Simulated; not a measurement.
COS on a (001) slab of MoSe2 (R3m (No. 160)), 3 planes, outer planes Se (top) and Se (bottom), 1 a cell of 37.3 Å², relaxed and still whole (its atoms last):

```yaml
crystal:
  lattice:
    - [6.56537, 0.00000, 0.00000]
    - [-3.28269, 5.68578, 0.00000]
    - [0.00000, 0.00000, 21.34159]
  atoms:
    - { symbol: Se, position: [0.66667, 0.33333, 0.37485] }
    - { symbol: Se, position: [0.66667, 0.83333, 0.37485] }
    - { symbol: Se, position: [0.16667, 0.33333, 0.37485] }
    - { symbol: Se, position: [0.16667, 0.83333, 0.37485] }
    - { symbol: Mo, position: [0.50006, 0.49999, 0.45343] }
    - { symbol: Mo, position: [0.50024, 0.00012, 0.45336] }
    - { symbol: Mo, position: [0.99990, 0.49999, 0.45319] }
    - { symbol: Mo, position: [0.99989, 0.99995, 0.45339] }
    - { symbol: Se, position: [0.66733, 0.33357, 0.53181] }
    - { symbol: Se, position: [0.66657, 0.83334, 0.53196] }
    - { symbol: Se, position: [0.16619, 0.33365, 0.53174] }
    - { symbol: Se, position: [0.16681, 0.83283, 0.53164] }
    - { symbol: O, position: [0.92314, 0.82120, 0.68692] }
    - { symbol: C, position: [0.11165, 0.98664, 0.68824] }
    - { symbol: S, position: [0.36365, 0.20886, 0.68920] }
```

Level of theory: DFT PBE+D3(BJ), scalar-relativistic, plane waves, PAW. Plane waves to 420 eV, a k mesh through Γ of 3×3×1 on the computed 15-atom cell and Gaussian smearing (0.05 eV); no spin polarisation. A dipole correction removes the field between periodic images along c.

It binds with 0.30 eV a molecule against the clean slab and the free molecule (no zero-point or thermal terms); its shortest contact is C–Se 3.56 Å. Take first-order desorption with no barrier to adsorption, no reaction on the face and an assumed prefactor of 10^13 s⁻¹.

**Question.** How long does a molecule stay at 300 K?

**Answer.** τ = ν⁻¹·exp(E/k_BT) with k_BT = 0.0259 eV: E/k_BT = 11.6, so τ ≈ 1×10^-8 s. At about one hit a site a second (10⁻⁶ mbar) the coverage is near τ × 1 s⁻¹, so a layer needs roughly 9×10^1 mbar.

**Question.** Where does its peak lie in a desorption experiment heated at 2 K/s?

**Answer.** The peak obeys E/(k_B·T_p²) = (ν/β)·exp(−E/k_BT_p). Solving gives T_p ≈ 114 K (E/k_BT_p = 30.6). An error of 0.1 eV in E moves it by about 38 K, and larger molecules have larger prefactors, which lowers it.

**Question.** Is this physisorption or chemisorption?

**Answer.** The tightest contact, S–Se 3.78 Å, is 1.68 times the sum of covalent radii, and deformation and lateral interaction add up to -0.04 eV; under 0.01 e cross the plane between them. This is physisorption.

The reference crystal is a form of MoSe2, which isn't its usual structure.

Wall time of the runs, where recorded: PBE+D3(BJ) single point (3 runs, 3 to 15 atoms), 1.8 to 14 s each on 4 threads; PBE+D3(BJ) cell relaxation (3 atoms), 42 s on one thread; PBE+D3(BJ) relaxation (4 runs, 3 to 15 atoms), 15 s to 3.3 min each on 4 threads. They ran on various Arm Neoverse and Intel Xeon processors. Launch command of the longest: `dft run input.yaml --threads 4 --pin off --max-ram 10240MiB --backend cpu --events-out ev --progress --plain --runs-dir out`. The times give a sense of scale, and aren't a controlled comparison. The hosts were shared with other jobs. The program was a development build.
